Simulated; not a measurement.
# LiF (Fm-3m): zero-pressure volume and bulk modulus with PBE + D4, part 2 of 2

Aim: take the cell of LiF (Fm-3m) to zero pressure with PBE + D4, then fit an equation of state.

DFT PBE + D4, scalar-relativistic, plane waves, PAW. Earlier steps stand in the parts before.

### 6 Volume × 1.02 of the new zero

Contents of input.yaml:

```yaml
crystal:
  lattice:
    - [0.0, 2.0356904385, 2.0356904385]
    - [2.0356904385, 0.0, 2.0356904385]
    - [2.0356904385, 2.0356904385, 0.0]
  atoms:
    - { symbol: Li, position: [0.0, 0.0, 0.0] }
    - { symbol: F, position: [0.5, 0.5, 0.5] }
basis:
  ecutwfc: 420
  ecutrho_ratio: 4
kpoints:
  mp_grid: { grid: [10, 10, 10] }
hamiltonian:
  xc: pbe
  dispersion: d4
scf:
  occupations: { method: gaussian, width: 0.05 }
output:
  forces: true
  stress: true
  eigenvalues: true
```

Command:

```sh
dft run input.yaml --threads 4 --pin off --max-ram 8192MiB --backend cpu --events-out ev --progress --plain --runs-dir out
```

The program printed, cut to the lines that bear on the results:

```text
Warning: RAYON_NUM_THREADS=4 ignored (pool sized by the plan → 4); use --threads N
[...]
Pseudopotentials: kind: paw
Pseudopotential: Li, paw, valence charge 3, recommended cutoff 420 eV (normal), Li.paw
Pseudopotential: F, paw, valence charge 7, recommended cutoff 420 eV (normal), F.paw
Functional definition: PBE
[...]
Crystal: 2 atoms, lattice volume = 16.872 Å³
Basis set: ecut = 420 eV, 331 PW (Γ), exchange–correlation on 40×40×40 points (8 copies of the dense FFT grid, shifted against one another)
Bands: 9, of which v1, the nominal top of the filled ones, is band 5 counted from 1 (4 counted from 0)
Symmetry: 48 space group operations
Space group: Fm-3m (ITA 225), of the structure as read, at distance tolerance 2.6e-5 Å
k-points: 47 of 1000
[...]
SCF iter   1: F=—  HF=-1016.292437 eV  |F-HF|=—  |Δ(HF+E_count)|=         —  Δρ=1.18e-3  dr2=1.36e-4  ethr=1.77e-3  ⟨swp⟩=5.3  Hψ=2600  notcnv=0
[...]
SCF iter   7: F=-1016.292289 eV  HF=-1016.292289 eV  |F-HF|=8.26e-8  |Δ(HF+E_count)|=   1.42e-7  Δρ=2.87e-5  dr2=9.54e-8  ethr=1.00e-9  ⟨swp⟩=2.5  Hψ=1380  notcnv=0
[...]
SCF converged after 7 iterations
Free energy (F): -1016.292289 eV
[...]
E sigma→0 (E₀):  -1016.292289 eV
Fermi energy:    5.148555 eV
[...]
--- Forces (eV/Å), atoms counted from 1 ---
  atom   1  Li    -0.00000000     0.00000000     0.00000000
  atom   2  F      0.00000000    -0.00000000     0.00000000
[...]
--- Stress (GPa, compression-positive) ---
       -1.332647      -0.000000      -0.000000
       -0.000000      -1.332647       0.000000
        0.000000      -0.000000      -1.332647
  P = ⅓ Tr σ = -1.3326 GPa (-13.326 kbar)
--- Band table (eV; the first three rows and the last of 47) ---
  k-point 0: bands = ["-40.2208", "-19.1379", "0.7437", "0.7437", "0.7437", "9.5531", "24.2769", "24.2769", "24.2769"]
[...]
```

Wall time 0.47 s (4 threads of Arm Neoverse V1, shared host); peak memory 0.25 GiB.

Read off: volume 8.436 Å³/atom, pressure -1.33 GPa, gap on the mesh 8.81 eV.

### 7 Volume × 0.96 of the new zero

Edit input.yaml of step 6 so:

```diff
@@ -2,5 +2,5 @@
   lattice:
-    - [0.0, 2.0356904385, 2.0356904385]
-    - [2.0356904385, 0.0, 2.0356904385]
-    - [2.0356904385, 2.0356904385, 0.0]
+    - [0.0, 1.9949656575, 1.9949656575]
+    - [1.9949656575, 0.0, 1.9949656575]
+    - [1.9949656575, 1.9949656575, 0.0]
   atoms:
```

Command:

```sh
dft run input.yaml --threads 4 --pin off --max-ram 8192MiB --backend cpu --events-out ev --progress --plain --runs-dir out
```

The program printed, cut to the lines that bear on the results:

```text
Warning: RAYON_NUM_THREADS=4 ignored (pool sized by the plan → 4); use --threads N
[...]
[... 4 set-up lines as earlier in the session ...]
[...]
Crystal: 2 atoms, lattice volume = 15.879 Å³
Basis set: ecut = 420 eV, 331 PW (Γ), exchange–correlation on 40×40×40 points (8 copies of the dense FFT grid, shifted against one another)
Bands: 9, of which v1, the nominal top of the filled ones, is band 5 counted from 1 (4 counted from 0)
[... 2 set-up lines as earlier in the session ...]
k-points: 47 of 1000
[...]
SCF iter   1: F=—  HF=-1016.287335 eV  |F-HF|=—  |Δ(HF+E_count)|=         —  Δρ=4.93e-4  dr2=4.29e-6  ethr=1.77e-3  ⟨swp⟩=5.6  Hψ=2607  notcnv=0
[...]
SCF iter   6: F=-1016.287456 eV  HF=-1016.287456 eV  |F-HF|=2.98e-9  |Δ(HF+E_count)|=   1.38e-8  Δρ=6.18e-6  dr2=4.34e-9  ethr=3.86e-10  ⟨swp⟩=2.0  Hψ=1288  notcnv=0
[...]
SCF converged after 6 iterations
Free energy (F): -1016.287456 eV
[...]
E sigma→0 (E₀):  -1016.287456 eV
Fermi energy:    5.905594 eV
[...]
--- Forces (eV/Å), atoms counted from 1 ---
  atom   1  Li    -0.00000000     0.00000000    -0.00000000
  atom   2  F      0.00000000     0.00000000     0.00000000
[...]
--- Stress (GPa, compression-positive) ---
        3.096859       0.000000      -0.000000
        0.000000       3.096859       0.000000
       -0.000000       0.000000       3.096859
  P = ⅓ Tr σ = 3.0969 GPa (30.969 kbar)
--- Band table (eV; the first three rows and the last of 47) ---
  k-point 0: bands = ["-39.5930", "-18.8145", "1.2320", "1.2320", "1.2320", "10.5789", "25.5657", "25.5657", "25.5657"]
[...]
```

Run time: 0.48 s. Hardware: 4 threads of Arm Neoverse V1, shared host; peak memory 0.25 GiB.

In short: volume 7.940 Å³/atom, pressure 3.10 GPa, mesh gap 9.35 eV.

### 8 Volume × 1.04 of the new zero

Edit input.yaml of step 7 so:

```diff
@@ -2,5 +2,5 @@
   lattice:
-    - [0.0, 1.9949656575, 1.9949656575]
-    - [1.9949656575, 0.0, 1.9949656575]
-    - [1.9949656575, 1.9949656575, 0.0]
+    - [0.0, 2.048909578, 2.048909578]
+    - [2.048909578, 0.0, 2.048909578]
+    - [2.048909578, 2.048909578, 0.0]
   atoms:
```

Command:

```sh
dft run input.yaml --threads 4 --pin off --max-ram 8192MiB --backend cpu --events-out ev --progress --plain --runs-dir out
```

The program printed:

```text
Warning: RAYON_NUM_THREADS=4 ignored (pool sized by the plan → 4); use --threads N
Engine: dft, aarch64-unknown-linux-gnu
[... 4 set-up lines as earlier in the session ...]
  parameter kappa = 0.804
  parameter beta = 0.06672455060314922
  exchange = pbe_x(kappa = kappa, mu = beta*pi^2/3)
  correlation = pbe_c(beta = beta)
Crystal: 2 atoms, lattice volume = 17.203 Å³
Basis set: ecut = 420 eV, 331 PW (Γ), exchange–correlation on 40×40×40 points (8 copies of the dense FFT grid, shifted against one another)
Bands: 9, of which v1, the nominal top of the filled ones, is band 5 counted from 1 (4 counted from 0)
[... 2 set-up lines as earlier in the session ...]
k-points: 47 of 1000
Non-local potential: Li, projectors of the file, l = 0: 3, l = 1: 2, l = 2: 1
Non-local potential: F, projectors of the file, l = 0: 2, l = 1: 2, l = 2: 1
PAW form: soft (Blöchl's): semilocal exchange-correlation on the pseudo side does not see the compensation charge
PAW one-centre angular grid: Li, 110 points (default); XC on 64 Gauss nodes
PAW one-centre angular grid: F, 110 points (default); XC on 64 Gauss nodes
Initial density: superposition of atomic densities (neutral atoms: chi_scale 0, normalization atom), corrected by the library's trained network
Initial wavefunctions: pseudopotential atomic-orbital guess
Functional: x = pbe(κ = 0.804, μ = 0.2195149727645171), c = pbe(β = 0.06672455060314922)
SCF iter   1: F=—  HF=-1016.288325 eV  |F-HF|=—  |Δ(HF+E_count)|=         —  Δρ=1.22e-3  dr2=1.58e-4  ethr=1.77e-3  ⟨swp⟩=5.5  Hψ=2606  notcnv=0
preconditioner: auto → none  [insulator: Δε(μ)=8.638 eV  Ē_g=22.131 eV  σ=0.050 eV  W_gap=1.00  n_scr=0 (ndim 8)  ℏωp=25.3 eV  f_vac=0.000  D(μ)=0.00/eV (n_scr^D=0)  ε∞_Penn≈2.3]
SCF iter   2: F=—  HF=-1016.288214 eV  |F-HF|=—  |Δ(HF+E_count)|=   1.11e-4  Δρ=1.72e-3  dr2=3.07e-4  ethr=1.58e-6  ⟨swp⟩=2.0  Hψ=942  notcnv=0
SCF iter   3: F=—  HF=-1016.288146 eV  |F-HF|=—  |Δ(HF+E_count)|=   6.82e-5  Δρ=6.93e-4  dr2=5.13e-5  ethr=1.58e-6  ⟨swp⟩=2.4  Hψ=583  notcnv=0
SCF iter   4: F=—  HF=-1016.288232 eV  |F-HF|=—  |Δ(HF+E_count)|=   8.65e-5  Δρ=2.10e-4  dr2=4.71e-6  ethr=5.13e-7  ⟨swp⟩=2.1  Hψ=588  notcnv=0
SCF iter   5: F=—  HF=-1016.288232 eV  |F-HF|=—  |Δ(HF+E_count)|=   4.41e-7  Δρ=1.10e-4  dr2=1.41e-6  ethr=4.71e-8  ⟨swp⟩=1.0  Hψ=423  notcnv=0
SCF iter   6: F=—  HF=-1016.288232 eV  |F-HF|=—  |Δ(HF+E_count)|=   2.96e-7  Δρ=5.66e-5  dr2=3.80e-7  ethr=1.41e-8  ⟨swp⟩=1.0  Hψ=423  notcnv=0
SCF iter   7: F=-1016.288231 eV  HF=-1016.288232 eV  |F-HF|=4.08e-8  |Δ(HF+E_count)|=   1.01e-7  Δρ=1.99e-5  dr2=4.73e-8  ethr=1.00e-9  ⟨swp⟩=2.1  Hψ=1377  notcnv=0
SCF 1 converged in 7 iterations: F = -1016.288231 eV  dr2 = 4.73e-8
SCF converged after 7 iterations
Free energy (F): -1016.288231 eV
Harris-Foulkes:  -1016.288232 eV  (|F-HF|=4.08e-8)
Internal energy: -1016.288231 eV  (E = F + TS)
E sigma→0 (E₀):  -1016.288231 eV
Fermi energy:    4.918314 eV
--- Per-component energies (eV) ---
  E_band       = -121.332553
  E_kinetic    = 229.954130
  E_local      = -655.753952  (includes V_loc(G=0)·N_el)
  E_nonlocal   = 40.279592
  E_hartree    = 230.363030
  E_xc         = -91.666168
  E_vxc        = -117.564347  (∫ρ·V_xc dr)
  E_paw        = -221.710699  (= ΣΔE_a)
  E_vpaw       = -78.970171  (= ΣTr[D̂ρ^β])
  E_aug_tail   = 0.002201  (compensation charges beyond the density's cutoff)
  E_ewald      = -547.637241
  E_disp       = -0.119124  (pairwise vdW)
  E_smearing   = -0.000000  (= −TS)
  E_closure    = -0.000000  (closes the sum)
  Σ components = -1016.288231   (vs F -1016.288231, Δ=0.00e0)
--- Forces (eV/Å), atoms counted from 1 ---
  atom   1  Li    -0.00000000     0.00000000     0.00000000
  atom   2  F      0.00000000    -0.00000000    -0.00000000
  max |Σ_I F_I| component: 2.71e-29 eV/Å
--- Stress (GPa, compression-positive) ---
       -2.530285      -0.000000       0.000000
       -0.000000      -2.530285      -0.000000
       -0.000000      -0.000000      -2.530285
  P = ⅓ Tr σ = -2.5303 GPa (-25.303 kbar)
--- Band table (eV; the first three rows and the last of 47) ---
  k-point 0: bands = ["-40.4182", "-19.2361", "0.5954", "0.5954", "0.5954", "9.2409", "23.8759", "23.8759", "23.8759"]
  k-point 1: bands = ["-40.4137", "-19.2007", "0.3230", "0.5744", "0.5744", "9.5346", "21.3939", "22.7326", "22.7326"]
  k-point 2: bands = ["-40.4021", "-19.1058", "-0.3269", "0.5203", "0.5203", "10.2031", "18.9733", "21.3086", "21.3086"]
  k-point 46: bands = ["-40.3587", "-18.6332", "-1.6022", "-1.0303", "-0.1679", "15.1052", "15.4778", "17.5381", "19.2760"]
```

Wall time 0.47 s (4 threads of Arm Neoverse V1, shared host); peak memory 0.25 GiB.

This gives: volume 8.601 Å³/atom, pressure -2.53 GPa, mesh gap 8.65 eV.

### 9 Energy and pressure against volume

Energies have the smearing extrapolated to zero and count from the lowest point.

```
volume (Å³/atom)  energy (meV/atom)  pressure (GPa)
           7.940               3.07            3.10
           8.105               0.71            1.46
           8.271               0.00           -0.01
           8.436               0.66           -1.33
           8.601               2.69           -2.53
```

volume (Å³/atom), energy (meV/atom) and a bar:
```
     7.94        3.1 ##############################
     8.11        0.7 #######
     8.27        0.0 
     8.44        0.7 ######
     8.60        2.7 ##########################
```

### 10 Results

This closing draws on all 2 parts.

```
         quantity          value
               V0  8.271 Å³/atom
               B0         70 GPa
  gap on the mesh        8.98 eV
dispersion energy   -62 meV/atom
      time in all          3.3 s
```

**Reading.** PBE + D4 puts the minimum at 8.27 Å³/atom, +1.2 % from the cell given, which stood at 2.1 GPa under PBE, with a bulk modulus of 70 GPa. A measured lattice constant a of LiF is 4.0262 Å (298.15 K; a printed reference work, data compilation); the calculated 4.045 Å misses it by +0.5 %. The calculation is for 0 K without zero-point motion.
